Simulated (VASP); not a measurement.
# KIO3 (R3m) in VASP: further runs

One crystal, KIO3, is run at these levels: PBE; tasks: single point, relaxation of cell and atoms.

Program: VASP 6.6.1. These are calculated values, not measurements. Logs are shortened: lines on timing, memory, paths and dates and some standing lists are left out, and cuts for length are marked.

## (1) The crystal as given

Symmetry: R3m, No. 160, trigonal system. The conventional cell has a = 6.301 Å, b = 6.301 Å, c = 8.300 Å, α = 90.00°, β = 90.00°, γ = 120.00°. K (site symmetry 3m) has 9 O at 2.91 to 3.22 Å as nearest neighbours. I (site symmetry 3m) is surrounded by 3 O at 1.84 Å. O (site symmetry m) is surrounded by 1 I at 1.84 Å.

## (2) Single point, PBE

INCAR reads:

```
  ALGO = Normal
  EDIFF = 1E-6
  ENCUT = 520
  GGA = PE
  ISIF = 2
  ISMEAR = 0
  LASPH = T
  LCHARG = F
  LREAL = F
  LWAVE = F
  NBANDS = 25
  NELM = 100
  PREC = Accurate
  SIGMA = 0.02
```

KPOINTS reads:

```
k-points
0
Gamma
  6 6 6
```

POSCAR reads:

```
KIO3
1.0
    3.1502710753      1.8188096788      2.7667505180
   -3.1502710753      1.8188096788      2.7667505180
    0.0000000000     -3.6376198813      2.7667501737
K I O
1 1 3
Direct
   -0.0088261673     -0.0088261673     -0.0088261673
    0.5048031119      0.5048031119      0.5048031119
    0.5527624450      0.1033981653      0.5527624450
    0.5527624450      0.5527624450      0.1033981653
    0.1033981653      0.5527624450      0.5527624450
```

Potentials or basis: VASP PAW PBE potentials, release 64 (K_sv, I, O).

The run is started by

```console
$ cat potpaw_PBE.64/K_sv/POTCAR potpaw_PBE.64/I/POTCAR potpaw_PBE.64/O/POTCAR > POTCAR
$ mpirun -np 1 vasp_std > vasp.out
```

OUTCAR:

```text
EDIFF = 1E-6
   ENCUT = 520
   GGA = PE
   ISIF = 2
   ISMEAR = 0
   LASPH = T
   LREAL = F
   NELM = 100
   PREC = Accurate

 ion  position               nearest neighbor table
   1  0.991  0.991  0.991-
   2  0.505  0.505  0.505-   3 1.84   5 1.84   4 1.84
   3  0.553  0.103  0.553-   2 1.84
   4  0.553  0.553  0.103-   2 1.84
   5  0.103  0.553  0.553-   2 1.84

  LATTYP: Found a trigonal (rhomboedric) cell.
 ALAT       =     4.5702499849
 COS(alpha) =     0.0497323709

  Lattice vectors:

 A1 = (   3.1502710753,   1.8188096788,   2.7667505180)
 A2 = (  -3.1502710753,   1.8188096788,   2.7667505180)
 A3 = (   0.0000000000,  -3.6376198813,   2.7667501737)

Analysis of symmetry for initial positions (statically):
=====================================================================
 Subroutine PRICEL returns:
 Original cell was already a primitive cell.

 Routine SETGRP: Setting up the symmetry group for a
 trigonal (rhombohedral) supercell.

 Subroutine GETGRP returns: Found  6 space group operations
 (whereof  6 operations were pure point group operations)
 out of a pool of 12 trial point group operations.

The static configuration has the point symmetry C_3v.

Analysis of symmetry for dynamics (positions and initial velocities):
=====================================================================
 Subroutine PRICEL returns:
 Original cell was already a primitive cell.

 Routine SETGRP: Setting up the symmetry group for a
 trigonal (rhombohedral) supercell.

 Subroutine GETGRP returns: Found  6 space group operations
 (whereof  6 operations were pure point group operations)
 out of a pool of 12 trial point group operations.

The dynamic configuration has the point symmetry C_3v.

 Subroutine INISYM returns: Found  6 space group operations
 (whereof  6 operations are pure point group operations),
 and found     1 'primitive' translations

----------------------------------------------------------------------------------------

                                     Primitive cell

  volume of cell :      95.1166

  direct lattice vectors                    reciprocal lattice vectors
     3.150271075  1.818809679  2.766750518     0.158716500  0.091635007  0.120478287
    -3.150271075  1.818809679  2.766750518    -0.158716500  0.091635007  0.120478287
     0.000000000 -3.637619881  2.766750174     0.000000000 -0.183270036  0.120478270

  length of vectors
     4.570249985  4.570249985  4.570249985     0.219323778  0.219323778  0.219323778

  position of ions in fractional coordinates (direct lattice)
     0.991173833  0.991173833  0.991173833
     0.504803112  0.504803112  0.504803112
     0.552762445  0.103398165  0.552762445
     0.552762445  0.552762445  0.103398165
     0.103398165  0.552762445  0.552762445

  ion indices of the primitive-cell ions
   primitive index   ion index
                 1           1
                 2           2
                 3           3
                 4           4
                 5           5

----------------------------------------------------------------------------------------

 KPOINTS: k-points

Automatic generation of k-mesh.
 Grid dimensions read from file:
 generate k-points for:    6    6    6

 Generating k-lattice:

  Cartesian coordinates                     Fractional coordinates (reciprocal lattice)
     0.026452750  0.015272501  0.020079715     0.166666667  0.000000000 -0.000000000
    -0.026452750  0.015272501  0.020079715     0.000000000  0.166666667 -0.000000000
     0.000000000 -0.030545006  0.020079712     0.000000000  0.000000000  0.166666667

  Length of vectors
     0.036553963  0.036553963  0.036553963

  Shift w.r.t. Gamma in fractional coordinates (k-lattice)
     0.000000000  0.000000000  0.000000000

 Subroutine IBZKPT returns following result:
 ===========================================

 Found     32 irreducible k-points:

 Following reciprocal coordinates:
            Coordinates               Weight
  0.000000  0.000000  0.000000      1.000000
  0.166667  0.000000 -0.000000      6.000000
  0.333333 -0.000000 -0.000000      6.000000
  0.500000  0.000000  0.000000      3.000000
  0.166667  0.166667 -0.000000      6.000000
  0.333333  0.166667 -0.000000     12.000000
[... 16 lines left out ...]
  0.500000  0.500000  0.166667      6.000000
 -0.333333  0.500000  0.166667     12.000000
 [... further k-points ...]
   k-points           NKPTS =     32   k-points in BZ     NKDIM =     32   number of bands    NBANDS=     25
   number of dos      NEDOS =    301   number of ions     NIONS =      5
   total plane-waves  NPLWV =  46656
   dimension x,y,z NGX =    36 NGY =   36 NGZ =   36
   dimension x,y,z NGXF=    72 NGYF=   72 NGZF=   72
   ions per type =               1   1   3
   NGX,Y,Z   is equivalent  to a cutoff of  13.10, 13.10, 13.10 a.u.
   NGXF,Y,Z  is equivalent  to a cutoff of  26.19, 26.19, 26.19 a.u.
 SYSTEM =  unknown system
   PREC   = accura    normal or accurate (medium, high low for compatibility)
   ISTART =      0    job   : 0-new  1-cont  2-samecut
   ICHARG =      2    charge: 1-file 2-atom 10-const
   ISPIN  =      1    spin polarized calculation?
   LNONCOLLINEAR =      F non collinear calculations
   LSORBIT =      F    spin-orbit coupling
   LASPH  =      T    aspherical Exc in radial PAW
   ENCUT  =  520.0 eV  38.22 Ry    6.18 a.u.   8.50  8.50  8.50*2*pi/ulx,y,z
   NELM   =    100;   NELMIN=  2; NELMDL= -5     # of ELM steps
   EDIFF  = 0.1E-05   stopping-criterion for ELM
   LREAL  =      F    real-space projection
   EDIFFG = 0.1E-04   stopping-criterion for IOM
   NSW    =      0    number of steps for IOM
   IBRION =     -1    ionic relax: 0-MD 1-quasi-New 2-CG
   NFREE  =      0    steps in history (QN), initial steepest desc. (CG)
   ISIF   =      2    stress and relaxation
   ISYM   =      2    0-nonsym 1-usesym 2-fastsym
   POTIM  = 0.5000    time-step for ionic-motion
   TEBEG  =    0.0;   TEEND  =   0.0 temperature during run
   PSTRESS=    0.0 pullay stress
   NELECT =      34.0000    total number of electrons
   NUPDOWN=      -1.0000    fix difference up-down
   EMIN   =  10.00;   EMAX   =-10.00  energy-range for DOS
   EFERMI =   0.00;   METHOD = LEGACY
   ISMEAR =     0;   SIGMA  =   0.02  broadening in eV -4-tet -1-fermi 0-gaus
   EFERMI_NEDOS =   21; number of points for ismear=-14 and -15
   IALGO  =     38    algorithm
   IMIX   =      4    mixing-type and parameters
     AMIX     =   0.40;   BMIX     =  1.00
     AMIX_MAG =   1.60;   BMIX_MAG =  1.00
  volume/ion in A,a.u.               =      19.02       128.38
  Fermi-wavevector in a.u.,A,eV,Ry     =   1.161847  2.195573 18.366351  1.349889
  Thomas-Fermi vector in A             =   2.298415
   LORBIT       =      0    0 simple, 1 ext, 2 COOP (PROOUT), +10 PAW based schemes
   GGA     = PE    functional components
   LHFCALC =     F    Hartree Fock is set to
   AEXX    =    0.0000 exact exchange contribution
   IVDW    =     0    specifies the selected vdW correction
   LEPSILON=     F    determine dielectric tensor
   LRPA    =     F    only Hartree local field effects (RPA)
 non-spin polarized calculation
 Gauss-broadening in eV      SIGMA  =   0.02
  energy-cutoff  :      520.00
  volume of cell :       95.12
 maximum number of plane-waves:      2585
 NGX is ok and might be reduce to    36
   NGX = 17   NGY = 17   NGZ = 17

 number of electron      34.0000000 magnetization

 Free energy of the ion-electron system (eV)
  ---------------------------------------------------
  ext. energy  EPLUGINS =         0.00000000
  ---------------------------------------------------
  free energy    TOTEN  =       -22.19687927 eV

  energy without entropy =      -22.19687927  energy(sigma->0) =      -22.19687927

 E-fermi :   1.4396     XC(G=0):  -8.6752

 val. band max:        1.3583949330   @ k =   0.5000   0.5000   0.5000
 cond. band min:       3.9335118628   @ k =   0.5000   0.5000   0.5000
 fundamental gap:      2.5751169298
 Fermi energy:         1.4396171671

 k-point     1 :       0.0000    0.0000    0.0000
  band No.  band energies     occupation
      1     -26.8909      2.00000
      2     -18.6384      2.00000
      3     -15.7928      2.00000
      4     -15.7928      2.00000
      5     -10.3816      2.00000
      6     -10.3583      2.00000
[... 17 lines left out ...]
     24      10.4179      0.00000
     25      10.4270      0.00000

 k-point     2 :       0.1667    0.0000   -0.0000
  band No.  band energies     occupation
      1     -26.8902      2.00000
      2     -18.6052      2.00000
      3     -15.8448      2.00000
      4     -15.7908      2.00000
      5     -10.3844      2.00000
      6     -10.3591      2.00000
[... 17 lines left out ...]
     24      10.1599      0.00000
     25      10.7249      0.00000

 k-point     3 :       0.3333   -0.0000   -0.0000
  band No.  band energies     occupation
      1     -26.8888      2.00000
      2     -18.5347      2.00000
      3     -15.9533      2.00000
      4     -15.7867      2.00000
      5     -10.3929      2.00000
      6     -10.3608      2.00000
[... 17 lines left out ...]
     24      10.2777      0.00000
     25      11.0917      0.00000

 k-point     4 :       0.5000    0.0000    0.0000
  band No.  band energies     occupation
      1     -26.8880      2.00000
      2     -18.4972      2.00000
      3     -16.0100      2.00000
      4     -15.7847      2.00000
      5     -10.3993      2.00000
      6     -10.3617      2.00000
[... 17 lines left out ...]
     24      10.5600      0.00000
     25      10.7939      0.00000
[... 477 lines left out ...]
 k-point    22 :      -0.1667    0.3333    0.1667
  band No.  band energies     occupation
      1     -26.8875      2.00000
      2     -18.4632      2.00000
      3     -15.9649      2.00000
      4     -15.8696      2.00000
      5     -10.3817      2.00000
      6     -10.3767      2.00000
[... 17 lines left out ...]
     24      10.4839      0.00000
     25      10.8979      0.00000

 k-point    23 :       0.5000    0.5000    0.1667
  band No.  band energies     occupation
      1     -26.8851      2.00000
      2     -18.3130      2.00000
      3     -16.0527      2.00000
      4     -15.9561      2.00000
      5     -10.4318      2.00000
      6     -10.3854      2.00000
[... 17 lines left out ...]
     24      10.7388      0.00000
     25      11.0660      0.00000

 k-point    24 :      -0.3333    0.5000    0.1667
  band No.  band energies     occupation
      1     -26.8856      2.00000
      2     -18.3500      2.00000
      3     -16.0332      2.00000
      4     -15.9384      2.00000
      5     -10.4032      2.00000
      6     -10.3834      2.00000
[... 17 lines left out ...]
     24      10.8078      0.00000
     25      10.8986      0.00000

 [... further k-points ...]

------------------------ aborting loop because EDIFF is reached ----------------------------------------

  FORCE on cell =-STRESS in cart. coord.  units (eV):
  Direction    XX          YY          ZZ          XY          YZ          ZX
  --------------------------------------------------------------------------------------
  -------------------------------------------------------------------------------------
  Total       -0.1641967     -0.1641967     -0.0553733      0.0000000     -0.0000000      0.0000000
  in kB       -2.7657854     -2.7657854     -0.9327271      0.0000000     -0.0000001      0.0000000
  external PRESSURE =      -2.1547659 kB  Pullay stress =       0.0000000 kB

 VOLUME and BASIS-vectors are now :
 -----------------------------------------------------------------------------
  energy-cutoff  :      520.00
  volume of cell :       95.12
      direct lattice vectors                 reciprocal lattice vectors
     3.150271075  1.818809679  2.766750518     0.158716500  0.091635007  0.120478287
    -3.150271075  1.818809679  2.766750518    -0.158716500  0.091635007  0.120478287
     0.000000000 -3.637619881  2.766750174     0.000000000 -0.183270036  0.120478270

 POSITION                                       TOTAL-FORCE (eV/Angst)
 -----------------------------------------------------------------------------------
      0.00000     -0.00000      8.22699         0.000000     -0.000000      0.006045
      0.00000     -0.00000      4.18999         0.000000     -0.000000      0.002005
      1.41562     -0.81731      3.34479        -0.032242      0.018615     -0.002683
      0.00000      1.63462      3.34479         0.000000     -0.037230     -0.002683
     -1.41562     -0.81731      3.34479         0.032242      0.018615     -0.002683
 -----------------------------------------------------------------------------------
    total drift:                                0.000000     -0.000001      0.000029

  FREE ENERGIE OF THE ION-ELECTRON SYSTEM (eV)
  ---------------------------------------------------
  free  energy   TOTEN  =       -22.1968792677 eV

  energy  without entropy=      -22.1968792677  energy(sigma->0) =      -22.19687927
```

It took 27 s on 1 thread of Intel Xeon 6975P-C (Granite Rapids), shared host; peak memory 0.24 GiB.

What came out:

| Item | Value |
| --- | --- |
| Free energy | -22.1969 eV |
| Pressure | -0.2 GPa |
| Largest force | 0.037 eV/Å |
| Band gap on the k mesh | 2.58 eV, direct |

Forces on the atoms (eV/Å):
```
K    0.000  0.000  0.006
I    0.000  0.000  0.002
O   -0.032  0.019 -0.003
O    0.000 -0.037 -0.003
O    0.032  0.019 -0.003
```

Stress tensor (GPa, compression positive):
```
-0.28  0.00  0.00
 0.00 -0.28  0.00
 0.00  0.00 -0.09
```

Caveat: spin-orbit coupling is left out, which moves the levels of the heavy elements.

## (3) Relaxation of cell and atoms, PBE

This run uses another cell than the first one, of 18.76 Å³/atom, 0.986 times its volume.

INCAR reads:

```
SYSTEM = KIO3
PREC = Accurate
ENCUT = 600
EDIFF = 1E-6
ISMEAR = 0
SIGMA = 0.02
LREAL = .FALSE.
LASPH = .TRUE.
NELM = 100
ALGO = Normal
ISIF = 3
LWAVE = .FALSE.
LCHARG = .FALSE.
GGA = PE
IBRION = 2
NSW = 70
EDIFFG = -0.02
```

KPOINTS reads:

```
regular mesh
0
G
  6 6 6
  0 0 0
```

POSCAR reads:

```
KIO3
1.0
    3.1662782240      1.8280514145      2.7008707776
   -3.1662782240      1.8280514145      2.7008707776
    0.0000000000     -3.6561033403      2.7008704316
K I O
1 1 3
Direct
    0.0004533249      0.0004533249      0.0004533249
    0.5050170863      0.5050170863      0.5050170863
    0.5486103650      0.1022088588      0.5486103650
    0.5486103650      0.5486103650      0.1022088588
    0.1022088588      0.5486103650      0.5486103650
```

Potentials or basis: VASP PAW PBE potentials, release 64 (K_sv, I, O).

The run is started by

```console
$ cat potpaw_PBE.64/K_sv/POTCAR potpaw_PBE.64/I/POTCAR potpaw_PBE.64/O/POTCAR > POTCAR
$ mpirun -np 1 vasp_std > vasp.out
```

Run time: 1.9 min. Hardware: 1 thread of Intel Xeon 6975P-C (Granite Rapids), shared host; peak memory 0.27 GiB.

Results (log left out):

```
Free energy                            : -22.2031 eV
Relaxed volume                         : 18.61 Å³/atom
Relaxed cell                           : a = 4.534 Å, b = 4.534 Å, c = 4.534 Å, α = 87.87°, β = 87.87°, γ = 87.87°
Space group after relaxing (to 0.05 Å) : R3m (No. 160)
Energy gained by relaxing              : 0.3 meV/atom
Ionic steps                            : 9
Pressure after relaxing                : 0.0 GPa
Largest force after relaxing           : 0.016 eV/Å
Band gap on the k mesh                 : 2.51 eV, direct
```

Forces on the atoms (eV/Å):
```
K    0.000  0.000 -0.016
I    0.000  0.000 -0.004
O   -0.011  0.006  0.007
O    0.000 -0.013  0.007
O    0.011  0.006  0.007
```

Stress tensor (GPa, compression positive):
```
-0.03  0.00  0.00
 0.00 -0.03  0.00
 0.00  0.00  0.11
```

The path:
| step | energy change (eV) | largest force (eV/Å) | pressure (GPa) | volume (Å³) |
| --- | --- | --- | --- | --- |
| 1 | 0.0000 | 0.0452 | -0.30 | 93.80 |
| 2 | 0.0001 | 0.2113 | 0.38 | 93.33 |
| 3 | -0.0004 | 0.0935 | 0.03 | 93.57 |
| 4 | -0.0009 | 0.0325 | 0.02 | 93.38 |
| 5 | -0.0010 | 0.0355 | 0.00 | 93.31 |
| 6 | -0.0012 | 0.0390 | -0.03 | 93.28 |
| 7 | -0.0014 | 0.0772 | -0.14 | 93.17 |
| 8 | -0.0015 | 0.0584 | -0.10 | 93.13 |
| 9 | -0.0016 | 0.0163 | 0.02 | 93.04 |

Final structure:
```
K I O
1.0
     3.14618    1.81645    2.71328
    -3.14618    1.81645    2.71328
     0.00000   -3.63289    2.71328
K I O
1 1 3
Direct
  0.99946 0.99946 0.99946
  0.50518 0.50518 0.50518
  0.54959 0.10108 0.54959
  0.54959 0.54959 0.10108
  0.10108 0.54959 0.54959
```

Levels at points of the mesh, in eV from the valence-band top:
| k point | band 14 | band 15 | band 16 | band 17 | band 18 | band 19 | band 20 | band 21 |
| --- | --- | --- | --- | --- | --- | --- | --- | --- |
| (0.00, 0.00, 0.00) | -1.43 | -1.40 | -1.40 | -1.14 | 4.88 | 6.45 | 6.45 | 6.94 |
| (0.50, 0.00, 0.00) | -1.55 | -1.45 | -1.24 | -1.17 | 3.96 | 6.07 | 6.12 | 7.24 |
| (0.50, 0.50, 0.00) | -1.50 | -1.45 | -0.82 | -0.57 | 3.15 | 3.74 | 5.83 | 7.79 |
| (0.50, 0.50, 0.50) | -1.02 | -1.02 | -0.70 | 0.00 | 2.51 | 2.51 | 3.70 | 7.85 |

Caveat: spin-orbit coupling is left out, which moves the levels of the heavy elements.

## (4) Single point, PBE

This run uses another cell than the first one, of 18.39 Å³/atom, 0.967 times its volume.

INCAR reads:

```
SYSTEM = KIO3
PREC = Accurate
ENCUT = 520
EDIFF = 1E-7
ISMEAR = 0
SIGMA = 0.1
LREAL = .FALSE.
LASPH = .TRUE.
NELM = 100
ALGO = Fast
ISIF = 2
LWAVE = .FALSE.
LCHARG = .FALSE.
GGA = PE
NBANDS = 25
```

KPOINTS is that of step 3.

POSCAR reads:

```
KIO3
1.0
    3.1697990000      1.8300840000      2.6414000000
   -3.1697990000      1.8300840000      2.6414000000
    0.0000000000     -3.6601690000      2.6414000000
K I O
1 1 3
Direct
    0.0093000000      0.0093000000      0.0093000000
    0.5000000000      0.5000000000      0.5000000000
    0.5442000000      0.1072000000      0.5442000000
    0.5442000000      0.5442000000      0.1072000000
    0.1072000000      0.5442000000      0.5442000000
```

The run is started by

```console
$ cat potpaw_PBE.64/K_sv/POTCAR potpaw_PBE.64/I/POTCAR potpaw_PBE.64/O/POTCAR > POTCAR
$ mpirun -np 1 vasp_std > vasp.out
```

Wall time 48 s (1 thread of Intel Xeon 6975P-C (Granite Rapids), shared host); peak memory 0.24 GiB.

Results (log left out):

```
Free energy            : -22.0600 eV
Pressure               : 5.5 GPa
Largest force          : 2.689 eV/Å
Band gap on the k mesh : 3.00 eV, direct
```

Forces on the atoms (eV/Å):
```
K    0.000  0.000 -0.090
I    0.000  0.000  2.689
O    1.161 -0.670 -0.866
O    0.000  1.340 -0.866
O   -1.161 -0.670 -0.866
```

Stress tensor (GPa, compression positive):
```
5.97 0.00 0.00
0.00 5.97 0.00
0.00 0.00 4.60
```

Levels at points of the mesh, in eV from the valence-band top:
```csv
k point,band 13,band 14,band 15,band 16,band 17,band 18,band 19,band 20,band 21,band 22
"(0.00, 0.00, 0.00)",-1.88,-1.66,-1.66,-1.54,-1.38,4.80,6.92,6.92,7.29,7.31
"(0.50, 0.00, 0.00)",-2.15,-1.78,-1.68,-1.42,-1.18,4.42,6.29,6.50,7.23,7.92
"(0.50, 0.50, 0.00)",-2.48,-1.69,-1.67,-1.03,-0.56,3.64,4.21,6.14,7.75,8.24
"(0.50, 0.50, 0.50)",-2.77,-1.28,-1.28,-0.90,0.00,3.00,3.00,4.15,7.87,9.17
```

Caveat: spin-orbit coupling is left out, which moves the levels of the heavy elements; forces of over 1 eV/Å show positions far from the minimum, so gaps and moduli don't describe the material at rest.

## (5) Summary

| task | cell | cutoff (eV) | smearing | gap on the mesh (eV) | pressure (GPa) | largest force (eV/Å) |
| --- | --- | --- | --- | --- | --- | --- |
| single point | R3m, 19.02 Å³/atom | 520 | gaussian 0.02 eV | 2.58 | -0.2 | 0.04 |
| relaxation of cell and atoms | relaxed | 600 | gaussian 0.02 eV | 2.51 | 0.0 | 0.02 |
| single point | R3m, 18.39 Å³/atom | 520 | gaussian 0.1 eV | 3.00 | 5.5 | 2.69 |

Alike in all rows: level PBE; potentials or basis VASP PAW PBE potentials, release 64 (K_sv, I, O); no spin polarisation; k mesh 6 × 6 × 6.

Caveats: spin-orbit coupling is left out, which moves the levels of the heavy elements; forces of over 1 eV/Å show positions far from the minimum, so gaps and moduli don't describe the material at rest (some runs).

Absolute energies hang on the potentials; compare differences alone.
